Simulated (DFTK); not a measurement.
# Cu2O (Cuprite) (Pn-3m) in DFTK: settings compared, part 2 of 2

DFTK 0.8.2.

## 3. Band structure, PBE

run.jl

```julia
using DFTK
using PseudoPotentialData
using Unitful, UnitfulAtomic
using LinearAlgebra, Printf
include("save.jl")
disable_threading()

lines     = readlines("POSCAR")
lattice   = austrip(1u"Å") * parse(Float64, lines[2]) * hcat([parse.(Float64, split(l)) for l in lines[3:5]]...)
symbols   = vcat([fill(Symbol(s), parse(Int, n)) for (s, n) in zip(split(lines[6]), split(lines[7]))]...)
positions = [parse.(Float64, split(l)[1:3]) for l in lines[9:8+length(symbols)]]
pseudopotentials = Dict(:Cu => "Cu.upf", :O => "O.upf")
elements = Dict(s => ElementPsp(s, pseudopotentials; rcut=10.0) for s in unique(symbols))
atoms    = [elements[s] for s in symbols]

build_model(lattice, positions; symmetries=true) =
    model_DFT(lattice, atoms, positions;
              functionals=PBE(),
              temperature=austrip(0.05u"eV"),
              smearing=Smearing.FermiDirac(),
              symmetries)
Ecut  = 46.0  # hartree
kgrid = [4, 4, 4]
tol   = 1e-6
to_GPa = ustrip(uconvert(u"GPa", 1u"hartree/bohr^3"))

model = build_model(lattice, positions)
basis = PlaneWaveBasis(model; Ecut, kgrid)
display(basis)
scfres = self_consistent_field(basis;
                               tol,
                               nbandsalg=AdaptiveBands(model; n_bands_converge=55))
display(scfres.energies)
@printf "Fermi level: %.6f eV\n" ustrip(auconvert(u"eV", something(scfres.εF, NaN)))
forces = compute_forces_cart(scfres)
println("Forces (eV/Å)")
for (s, f) in zip(symbols, forces)
    @printf "%-3s %12.6f %12.6f %12.6f\n" s ustrip.(auconvert.(u"eV/Å", f))...
end
stress = compute_stresses_cart(scfres)
println("Stress (GPa)")
display(round.(stress * to_GPa; digits=4))
println("Levels at the first k-point (eV): ", round.(ustrip.(auconvert.(u"eV", scfres.eigenvalues[1][1:scfres.n_bands_converge])); digits=4))
save_scf!(scfres; forces, stress)

points = Dict("G" => [0.0, 0.0, 0.0], "M" => [0.5, 0.5, 0.0], "R" => [0.5, 0.5, 0.5], "X" => [0.0, 0.5, 0.0])
segments = [("G", "X", 6), ("X", "M", 6), ("M", "G", 8), ("G", "R", 10), ("R", "X", 8), ("M", "R", 6)]
kcoords = vcat([[points[a] + t * (points[b] - points[a]) for t in range(0, 1, n)] for (a, b, n) in segments]...)
bands = compute_bands(scfres, ExplicitKpoints(kcoords); n_bands=57, tol=1e-5)
for (k, ε) in zip(bands.basis.kpoints, bands.eigenvalues)
    @printf "%d %8.4f %8.4f %8.4f " k.spin k.coordinate...
    println(join([@sprintf("%9.4f", e) for e in ustrip.(auconvert.(u"eV", ε .- scfres.εF))]))
end
results["band_energies"] = rows(bands.eigenvalues); results["band_kpoints"] = rows(kcoords)
```

POSCAR

```
Cu2O
1.0
    4.2600000000      0.0000000000      0.0000000000
    0.0000000000      4.2600000000      0.0000000000
    0.0000000000      0.0000000000      4.2600000000
Cu O
4 2
Direct
    0.7500000000      0.2500000000      0.7500000000
    0.7500000000      0.7500000000      0.2500000000
    0.2500000000      0.7500000000      0.7500000000
    0.2500000000      0.2500000000      0.2500000000
    0.5000000000      0.5000000000      0.5000000000
    0.0000000000      0.0000000000      0.0000000000
```

Potentials or basis: in-house norm-conserving set (PBE, scalar relativistic).

Command:

```
julia --threads=1 run.jl  # save.jl only writes the numbers to a file and isn't shown; printed stress counts tension as positive
```

The log of the run:

```text
[... set-up lines left out ...]
n     Energy            log10(ΔE)   log10(Δρ)   Diag
---   ---------------   ---------   ---------   ----
  1   -792.3871361338                   -0.13    9.1
  2   -792.9705636319       -0.23       -0.50    2.2
  3   -793.0586991426       -1.05       -0.97    4.1
  4   -793.0643715876       -2.25       -1.55    2.0
  5   -793.0645194178       -3.83       -2.09    1.0
  6   -793.0645363406       -4.77       -2.51    1.4
  7   -793.0645409550       -5.34       -2.69    2.6
[... 12 lines left out ...]
 20   -793.0645434288      -11.90       -5.97    1.2
 21   -793.0645434288      -11.04       -6.18    3.1
Energy breakdown (in Ha):
    Kinetic             372.9063047
    AtomicLocal         -768.9779575
    AtomicNonlocal      -140.8629931
    Ewald               -450.1887202
    PspCorrection       16.6764506
    Hartree             280.1236494
    Xc                  -102.7412677
    Entropy             -0.0000097

    total               -793.064543428784
Fermi level: 6.452849 eV
Forces (eV/Å)
Cu      0.000000    -0.000000     0.000000
Cu      0.000000    -0.000000     0.000000
Cu      0.000000    -0.000000     0.000000
Cu      0.000000    -0.000000     0.000000
O       0.000000     0.000000     0.000000
O      -0.000000    -0.000000    -0.000000
Stress (GPa)
3×3 StaticArraysCore.SMatrix{3, 3, Float64, 9} with indices SOneTo(3)×SOneTo(3):
 -3.4954  -0.0      0.0
 -0.0     -3.4954   0.0
  0.0      0.0     -3.4954
Levels at the first k-point (eV): [-105.8458, -105.8443, -105.8443, -105.8443, -63.4309, -63.4169, -63.4169, -63.4168, -63.156, -63.156, -63.1484, -63.1484, -63.1484, -63.145, -63.145, -63.145, -14.0155, -13.2616, -1.1259, -1.1259, -1.1259, 1.2855, 1.3212, 1.3212, 1.3212, 3.1959, 3.1959, 3.299, 3.299, 3.299, 4.2099, 4.2099, 4.3188, 4.3188, 4.3188, 4.4437, 4.4437, 4.4437, 4.6949, 4.6949, 4.6949, 6.1739, 6.1739, 6.1739, 6.6673, 7.4032, 7.4032, 14.093, 14.093, 14.093, 15.4803, 15.4803, 15.4803, 16.6999, 18.8532]
1   0.0000   0.0000   0.0000 -112.2987-112.2971-112.2971-112.2971 -69.8837 -69.8697 -69.8697 -69.8697 -69.6089 -69.6089 -69.6012 -69.6012 -69.6012 -69.5978 -69.5978 -69.5978 -20.4683 -19.7145  -7.5788  -7.5788  -7.5788  -5.1674  -5.1317  -5.1317  -5.1317  -3.2570  -3.2570  -3.1538  -3.1538  -3.1538  -2.2429  -2.2429  -2.1340  -2.1340  -2.1340  -2.0092  -2.0092  -2.0092  -1.7580  -1.7580  -1.7580  -0.2789  -0.2789  -0.2789   0.2144   0.9504   0.9504   7.6401   7.6401   7.6401   9.0275   9.0275   9.0275  10.2470  12.4004  12.4004  12.4004
1   0.0000   0.1000   0.0000 -112.2986-112.2972-112.2971-112.2971 -69.8834 -69.8701 -69.8697 -69.8697 -69.6087 -69.6086 -69.6014 -69.6012 -69.6012 -69.5981 -69.5979 -69.5979 -20.4497 -19.7326  -7.5536  -7.5415  -7.5415  -5.4760  -5.2335  -5.2335  -4.8800  -3.2394  -3.1928  -3.1525  -3.0726  -3.0726  -2.2486  -2.2357  -2.1558  -2.1162  -2.1162  -2.0362  -1.9931  -1.9931  -1.8223  -1.7694  -1.7694  -0.6977  -0.3045  -0.3045   0.3030   1.1169   1.3972   7.4083   7.5903   7.5903   8.4405   8.7769   8.7769  10.6723  12.3804  12.4567  12.7240
1   0.0000   0.2000   0.0000 -112.2985-112.2973-112.2971-112.2971 -69.8824 -69.8710 -69.8697 -69.8697 -69.6081 -69.6078 -69.6020 -69.6010 -69.6010 -69.5989 -69.5981 -69.5981 -20.3956 -19.7852  -7.4766  -7.4333  -7.4333  -5.8494  -5.4859  -5.4859  -4.6322  -3.1863  -3.1599  -3.0414  -2.8848  -2.8848  -2.2651  -2.2199  -2.2147  -2.1561  -2.1029  -2.1029  -1.9276  -1.9123  -1.9123  -1.7966  -1.7966  -1.3409  -0.3791  -0.3791   0.5610   1.5677   2.0573   7.1024   7.3127   7.4602   7.4602   8.2727   8.2727  11.5770  12.1052  12.6616  13.3829
1   0.0000   0.3000   0.0000 -112.2983-112.2974-112.2971-112.2971 -69.8808 -69.8726 -69.8697 -69.8697 -69.6073 -69.6066 -69.6028 -69.6008 -69.6008 -69.6001 -69.5983 -69.5983 -20.3114 -19.8677  -7.3445  -7.2669  -7.2669  -6.2327  -5.7976  -5.7976  -4.3619  -3.2186  -3.0964  -2.8707  -2.6779  -2.6779  -2.3705  -2.3256  -2.2890  -2.1818  -2.1325  -2.1325  -1.9912  -1.8673  -1.8548  -1.8548  -1.7266  -1.7266  -0.4941  -0.4941   0.9606   2.2220   2.4244   6.1253   7.2115   7.2997   7.2997   7.8080   7.8080  11.3801  12.3884  13.2238  13.9968
1   0.0000   0.4000   0.0000 -112.2981-112.2977-112.2971-112.2971 -69.8789 -69.8746 -69.8697 -69.8697 -69.6062 -69.6051 -69.6039 -69.6017 -69.6005 -69.6005 -69.5986 -69.5986 -20.2056 -19.9721  -7.1534  -7.0771  -7.0771  -6.5907  -6.0875  -6.0875  -4.0505  -3.4018  -2.9681  -2.7172  -2.5979  -2.4956  -2.4956  -2.4630  -2.3066  -2.2054  -2.2054  -2.1688  -2.1398  -2.0423  -1.8794  -1.8794  -1.5473  -1.5473  -0.6216  -0.6216   1.4496   2.3395   3.0276   4.9955   7.1694   7.1694   7.5040   7.5040   7.9078  10.2554  12.8768  13.8950  14.1192
1   0.0000   0.5000   0.0000 -112.2979-112.2979-112.2971-112.2971 -69.8767 -69.8767 -69.8697 -69.8697 -69.6050 -69.6050 -69.6034 -69.6034 -69.6004 -69.6004 -69.5987 -69.5987 -20.0886 -20.0886  -6.9721  -6.9721  -6.9012  -6.9012  -6.2276  -6.2276  -3.7104  -3.7104  -2.8010  -2.8010  -2.5884  -2.5884  -2.3792  -2.3792  -2.2864  -2.2864  -2.2852  -2.2852  -2.0922  -2.0922  -1.8890  -1.8890  -1.4586  -1.4586  -0.6870  -0.6870   1.9498   1.9498   3.9574   3.9574   7.1194   7.1194   7.4000   7.4000   9.0111   9.0111  13.3513  13.3513  14.7150
[... 36 lines left out ...]
1   0.5000   0.5000   0.4000 -112.2976-112.2975-112.2975-112.2975 -69.8839 -69.8699 -69.8696 -69.8696 -69.6079 -69.6079 -69.6079 -69.5985 -69.5983 -69.5982 -69.5982 -69.5981 -20.2797 -19.8071  -7.5038  -7.5038  -7.4249  -6.0285  -5.9961  -5.9961  -3.4839  -3.4826  -3.4826  -2.7635  -2.7616  -2.4981  -2.4981  -2.4859  -2.1998  -2.1998  -2.1944  -2.0099  -1.9781  -1.9781  -1.8317  -1.8259  -1.2858  -0.9119  -0.9119  -0.8279   1.9966   2.3321   2.3321   4.2502   4.6245   4.6245   7.1767   7.6829  13.5100  13.5769  13.9214  13.9214  14.5357
1   0.5000   0.5000   0.5000 -112.2976-112.2975-112.2975-112.2975 -69.8843 -69.8696 -69.8696 -69.8696 -69.6081 -69.6081 -69.6081 -69.5983 -69.5983 -69.5981 -69.5981 -69.5981 -20.2897 -19.7923  -7.4813  -7.4813  -7.4813  -6.0098  -6.0098  -6.0098  -3.4978  -3.4978  -3.4978  -2.7804  -2.7804  -2.4993  -2.4993  -2.4993  -2.1916  -2.1916  -2.1916  -1.9927  -1.9927  -1.9927  -1.8100  -1.8100  -1.3077  -0.8220  -0.8220  -0.8220   2.1547   2.1547   2.1547   4.5873   4.5873   4.5873   6.7949   7.4171  13.6270  13.6270  14.7234  14.7234  14.7234
```

What came out:

```
Free energy             : -21580.3856 eV
Pressure                : 3.5 GPa
Band gap on the k mesh  : 0.49 eV, direct
Band gap along the path : 0.49 eV, direct
```

Levels at the corners of the path, in eV from the valence-band top:
```csv
point,band 40,band 41,band 42,band 43,band 44,band 45,band 46,band 47,band 48,band 49
Γ,-1.48,-1.48,0.00,0.00,0.00,0.49,1.23,1.23,7.92,7.92
X,-1.61,-1.18,-1.18,-0.41,-0.41,2.23,2.23,4.24,4.24,7.40
M,-1.45,-1.19,-1.19,-0.66,-0.66,1.91,1.91,3.82,3.82,6.80
Γ,-1.48,-1.48,0.00,0.00,0.00,0.49,1.23,1.23,7.92,7.92
R,-1.53,-1.03,-0.54,-0.54,-0.54,2.43,2.43,2.43,4.87,4.87
X,-1.61,-1.18,-1.18,-0.41,-0.41,2.23,2.23,4.24,4.24,7.40
M,-1.45,-1.19,-1.19,-0.66,-0.66,1.91,1.91,3.82,3.82,6.80
R,-1.53,-1.03,-0.54,-0.54,-0.54,2.43,2.43,2.43,4.87,4.87
```

## 4. Comparison with measurements

Step 2. Measured gap of Cu2O: 2.17 eV (direct; quoted in “Importance of surface oxygen vacancies for ultrafast hot carrier relaxation and transport in Cu2O”, 2021, arxiv:2103.03167). This calculation gives 0.43 eV (-1.74 eV). So large a miss can be the level of theory's own, or it may mean another phase, state or a wrong row. The value is that of PBEsol, without temperature or zero-point motion. Semilocal functionals fall short of measured gaps as a rule.

Step 3. Measured gap of Cu2O: 2.17 eV (direct; quoted in “Importance of surface oxygen vacancies for ultrafast hot carrier relaxation and transport in Cu2O”, 2021, arxiv:2103.03167). This calculation gives 0.49 eV (-1.68 eV). So large a miss can be the level of theory's own, or it may mean another phase, state or a wrong row. The value is that of PBE, without temperature or zero-point motion. Semilocal functionals fall short of measured gaps as a rule.
